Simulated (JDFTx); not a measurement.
# TaRu under changes of volume

One of the cells (15.794 Å³/atom); the others are scaled copies at fixed shape and fractional positions:

```
CELL_PARAMETERS angstrom
3.05300 0.00000 0.00000
0.00000 3.05300 0.00000
0.00000 0.00000 3.38900
ATOMIC_POSITIONS crystal
Ta 0.50000 0.50000 0.50000
Ru 0.00000 0.00000 0.00000
```

```yaml
Program: JDFTx 1.7.0 (patched build)
Functional: PBE
Potentials_or_basis: PseudoDojo-SR-PBE-0.5-standard
Cutoff: 1143 eV
Density_cutoff: 4572 eV
k_mesh: 9 × 9 × 8
Occupations: fermi-dirac, width 0.05 eV
Spin: no spin polarisation
```

```tsv
volume (Å³/atom)	energy over the lowest point (meV/atom)	pressure (GPa)
14.846	75.08	22.3
15.162	?	?
15.478	14.06	9.1
15.794	1.76	3.5
16.110	0.00	-1.6
16.426	7.77	-6.2
16.742	24.11	-10.3
```

What does the run at 15.162 Å³/atom give?

Energy over the lowest point 38.06 meV/atom; pressure 15.3 GPa.

Worked out: A Birch-Murnaghan fit of order 3 (a polynomial in V^(-2/3)) to the other rows has its minimum at 16.01 Å³/atom with B0 = V·E''(V) = 253 GPa and B' = 4.2 at fixed shape and positions, which overstates the stiffness. It gives 38.07 meV/atom at 15.162 Å³/atom, against the run's 38.06, and -dE/dV = 15.4 GPa, against 15.3.

Energies are extrapolated to zero smearing.

Timing: 7 timed runs behind this (PBE equation of state; inputs of 2 atoms) took 2.8 to 3.4 min of wall time each (median 3.1 min), on one thread of Arm Neoverse V1. Launch command: `jdftx -c 1 -i TaRu.in -o TaRu.out`. The hosts were shared with other jobs, which can slow a run.
